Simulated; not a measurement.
Crystal: Mn.

```
CELL_PARAMETERS angstrom
2.48365 0.00000 0.00000
-1.24182 2.15090 0.00000
0.00000 0.00000 4.02620
ATOMIC_POSITIONS crystal
Mn 0.33333 0.66667 0.25000
Mn 0.66667 0.33333 0.75000
```

This isn't the form of Mn at room conditions, which is a 58-atom cubic cell.

Base run:

```yaml
Program: an electronic-structure code
Functional: PBE
Potentials_or_basis: all-electron LAPW, scalar-relativistic
Cutoff: 307 eV (chosen from the basis error)
Basis_error_allowed: 0.001 eV/atom
k_mesh: 12 × 12 × 7
Occupations: fermi-dirac, width 0.05 eV
Spin: collinear spin, ferromagnetic start
Starting_moments: "[3.0, 3.0] μB"
Fixed_moment: 6 μB
```

Its results: pressure 58.6 GPa; site moments Mn +2.93 μB.

Task: After a change of settings the same cell gave: pressure 26.7 GPa; site moments Mn +1.96 μB. Which change was it?
A. fixed moment from 6 μB to 8 μB; moments at the start from [3.0, 3.0] to [4.0, 4.0]
B. fixed moment from 6 μB to 2 μB; moments at the start from [3.0, 3.0] to [1.0, 1.0]
C. fixed moment from 6 μB to 4 μB; moments at the start from [3.0, 3.0] to [2.0, 2.0]
D. fixed moment from 6 μB to 9.6 μB; moments at the start from [3.0, 3.0] to [4.8, 4.8]

Result: C.

Caveats: the total moment is fixed, so each spin has its own Fermi level; the pressure on the cell as given is tens of GPa (some runs).

Run times: 5 timed runs behind this (PBE single point; inputs of 2 atoms) needed 16 to 17 s of wall time each (median 16 s), on 2 threads of Arm Neoverse V1. Launch command: `dft run input.yaml --threads 2 --pin off --max-ram 6144MiB --backend cpu --events-out ev --progress --plain --runs-dir out`. The hosts were shared, and the program was a development build.
